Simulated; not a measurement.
## Na2Te squeezed and stretched

A database entry relaxed whole under r2SCAN (Fm-3m):

```
CELL_PARAMETERS angstrom
0.00000 3.63983 3.63983
3.63983 0.00000 3.63983
3.63983 3.63983 0.00000
ATOMIC_POSITIONS crystal
Na 0.25000 0.25000 0.25000
Na 0.75000 0.75000 0.75000
Te 0.00000 0.00000 0.00000
```

The cell was scaled uniformly, its shape held, and the atoms relaxed at each volume with plane-wave PAW DFT (r2SCAN, 500 eV, 8×8×8 Γ-centred mesh, fermi-dirac occupations of width 0.020 eV; no spin, no spin-orbit coupling). One row is withheld.

```csv
volume (Å³/atom),energy over the lowest (meV/atom),pressure (GPa),gap over mesh and path (eV)
30.219,8.3,1.46,2.852
30.862,?,?,?
31.505,0.9,0.44,2.727
32.148,0.0,0.00,2.668
32.791,0.8,-0.39,2.611
33.434,3.1,-0.74,2.557
34.077,6.7,-1.06,2.506
```

Task: Fit the pressures of the other rows to the third-order Birch-Murnaghan form.

Result: With f = [(V₀/V)^(2/3) − 1]/2 and P = 3B₀f(1 + 2f)^(5/2)[1 + 3(B₀′ − 4)f/2], least squares gives V₀ = 32.15 Å³ an atom, B₀ = 20.7 GPa and B₀′ = 4.3; the rows miss the fit by less than 0.01 GPa. The slope of the energies differs from these pressures by less than 0.05 GPa.

Task: How does the gap move with volume?

Result: A parabola in ln(V/V₀) through the other rows has the slope dE_g/d ln V = -2.9 eV at V₀, so by B₀ the gap moves by +139 meV a GPa: it widens under pressure.

Task: What does the withheld row hold?

Result: The fit gives 0.92 GPa at 30.862 Å³; the run gave 0.92 GPa and 3.6 meV an atom. Its gap is 2.788 eV, against 2.788 eV from the parabola.

Caveats: the shape of the cell was held; 0 K, fixed nuclei; the symmetry was kept, and this need not be the phase that is stable at 0 K; one mesh for all volumes; r2SCAN gaps lie as a rule under measured ones; the slope of the gap can be off by tens of per cent, more where shallow d levels or spin-orbit coupling act on the edges; no spin-orbit coupling, which narrows gaps of heavier elements; pressure is positive in compression.

Time and hardware: 8 timed runs behind this (inputs of 3 atoms) needed 6.5 to 7.8 s of wall time each (median 6.8 s), on 2 threads of Intel Xeon Platinum 8488C (Sapphire Rapids). Launch command: `dft run input.yaml --threads 2 --pin off --max-ram 5632MiB --backend cpu --events-out ev --progress --plain --runs-dir out`. The hosts were shared with other jobs. The program was a development build.
